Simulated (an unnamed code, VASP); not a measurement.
ZrS: VASP beside the unnamed code

```
Zr S
1.0
     0.00000    2.62500    2.62500
     2.62500    0.00000    2.62500
     2.62500    2.62500    0.00000
Zr S
1 1
Direct
  0.00000 0.00000 0.00000
  0.50000 0.50000 0.50000
```

Alike in both runs: task relaxation of cell and atoms; functional PBE; k mesh 9 × 9 × 9; occupations fermi-dirac, width 0.05 eV; no spin polarisation.

|  | VASP | unnamed code |
| --- | --- | --- |
| version | VASP 6.6.1 | unnamed code |
| potentials or method | VASP PAW PBE potentials, release 54 (Zr_sv, S) | unnamed-code PAW |
| plane-wave cutoff (eV) | 900 | 420 |
| valence electrons in the cell | 18 | 18 |

|  | VASP | unnamed code | unnamed code less VASP |
| --- | --- | --- | --- |
| gap on the k mesh at the Fermi level, each at its own relaxed structure (eV) | none | none | - |
| relaxed volume (Å³/atom) | 17.87 | 17.86 | -0.011 |
| relaxed cell length with the largest relative difference (Å) | 3.697 | 3.697 | -0.0008 |
| energy change over the relaxation (meV/atom) | -1 | -1 | -0.1 |

A gap of «none» marks a metal or a gap that the smearing closes.

Caveats: the bands computed are all filled at some k points, so no gap is given (VASP); the plane-wave basis is chosen anew once the cell has moved, so the energies of steps on either side of that aren't comparable (unnamed code).

How long it took:

- unnamed code: 2 s of wall time on 2 threads of an Intel Xeon 6975P-C (Granite Rapids), started by `dft run input.yaml --threads 2 --pin off --max-ram 5632MiB --backend cpu --events-out ev --progress --plain --runs-dir out`.

Each time is that of a single run on a shared host, so it is rough. The unnamed code's time covers its whole relaxation, of 4 steps. The unnamed code was a development build.
